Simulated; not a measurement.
One structure, 3 elements: Ti5Si3, Ti5Ge3, Ti5Sn3

Plane-wave DFT with scalar-relativistic PAW potentials, cutoff 420 eV, Γ-centred meshes chosen by cell and gap, Gaussian smearing with energies taken to zero width. Every cell was relaxed (cell and atoms) in a run of its own, within the symmetry of its start. Functional: PBE.

All members share space group P6_3/mcm and the same sites; only the element on one set of sites changes (Si, Ge, Sn). Members needn't be the stable form of their composition. Energies over the elements, where given, are against the elements' standard states in the same functional (H₂, N₂, O₂ and halogens uncorrected, Hg as a solid). The first member:

Space group P6_3/mcm (No. 193). a = 7.470 Å, b = 7.470 Å, c = 5.130 Å, α = 90.00°, β = 90.00°, γ = 120.00°
| atom | site | symmetry | x | y | z |
| --- | --- | --- | --- | --- | --- |
| Ti | 4d | 3.2 | 0.3333 | 0.6667 | 0.0000 |
| Ti | 6g | m2m | 0.2504 | 0.0000 | 0.2500 |
| Si | 6g | m2m | 0.6082 | 0.0000 | 0.2500 |

```tsv
compound	V (Å³/atom)	a (Å)	c (Å)	energy over elements (eV/atom)
Ti5Si3	15.50	7.470	5.130	-0.775
Ti5Sn3	19.25	8.079	5.449	-0.350
```

**Question.** Predict the member with Ge.

**Answer.** V (Å³/atom) 16.24, a (Å) 7.583, c (Å) 5.218, energy over elements (eV/atom) -0.701. Interpolating linearly in period between Si and Sn would give 17.37 Å³/atom (7.0 % too large), with -0.562 eV/atom over the elements. Over the whole series the volume grows at each step down the group; all are metallic on the mesh; binding against the elements weakens.

Time and hardware: 7 timed runs behind this (inputs of 2 to 16 atoms) needed 1.4 s to 5.8 min of wall time each (median 6.6 s), on 1 to 4 threads of Arm Neoverse V1 or Intel Xeon 6975P-C (Granite Rapids), where recorded. Launch command of the longest: `dft run input.yaml --threads 1 --pin off --max-ram 2560MiB --backend cpu --events-out ev --progress --plain --runs-dir out`. Some hosts were shared with other jobs. The program was a development build.
